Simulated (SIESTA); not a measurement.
# TaS2 under changes of volume

One of the cells (20.351 Å³/atom); the others are scaled copies at fixed shape and fractional positions:

```xyz
3
Lattice="1.6688 0.9635 6.3284 -1.6688 0.9635 6.3284 0.0000 -1.9270 6.3284" Properties=species:S:1:pos:R:3 pbc="T T T"
Ta    0.0000    0.0000    3.1658
S     0.0000    0.0000    7.9443
S     0.0000    0.0000   11.0457
```

Measurements of this composition are mostly on another form, of space group No. 194.

| Property | Result |
| --- | --- |
| Program | SIESTA 5.4.2 |
| Functional | PBEsol |
| Potentials or basis | PseudoDojo 0.4 standard (PBEsol files) |
| Basis | DZP (energy shift 0.003 Ry; two zetas on semicore shells) |
| Grid cutoff | 800 Ry |
| Energy shift | 0.003 Ry |
| k mesh | 9 × 9 × 9 |
| Occupations | fermi-dirac, width 0.05 eV |
| Spin | no spin polarisation |

```csv
volume (Å³/atom),energy over the lowest point (meV/atom),pressure (GPa),largest force (eV/Å)
19.130,19.29,7.0,1.244
19.537,5.74,3.8,0.858
19.944,0.00,0.9,0.504
20.351,1.25,-1.7,0.175
20.758,8.84,-4.1,0.136
21.165,22.06,-6.2,0.420
21.572,?,?,?
```

Question: What does the run at 21.572 Å³/atom give?

Answer: Energy over the lowest point 40.29 meV/atom; pressure -8.1 GPa; largest force 0.681 eV/Å.

Worked out: A Birch-Murnaghan fit of order 3 (a polynomial in V^(-2/3)) to the other rows has its minimum at 20.07 Å³/atom with B0 = V·E''(V) = 132 GPa and B' = 4.3 at fixed shape and positions, which overstates the stiffness. It gives 40.39 meV/atom at 21.572 Å³/atom, against the run's 40.29, and -dE/dV = -8.1 GPa, against -8.1.

Energies are extrapolated to zero smearing.

Caveats: short orbitals over semicore shells can move pressures by several GPa; the basis of atomic orbitals isn't converged, which shifts pressures, moduli and gaps; forces of over 1 eV/Å show positions far from the minimum, so gaps and moduli don't describe the material at rest (some runs).

Run times: 7 timed runs behind this (PBEsol single point; inputs of 3 atoms) took 3.3 to 7.1 min of wall time each (median 3.7 min), on one thread of Intel Xeon Platinum 8488C (Sapphire Rapids). Launch command of the longest: `siesta < TaS2.fdf > TaS2.out 2>&1`. The hosts were shared with other jobs, which can slow a run.
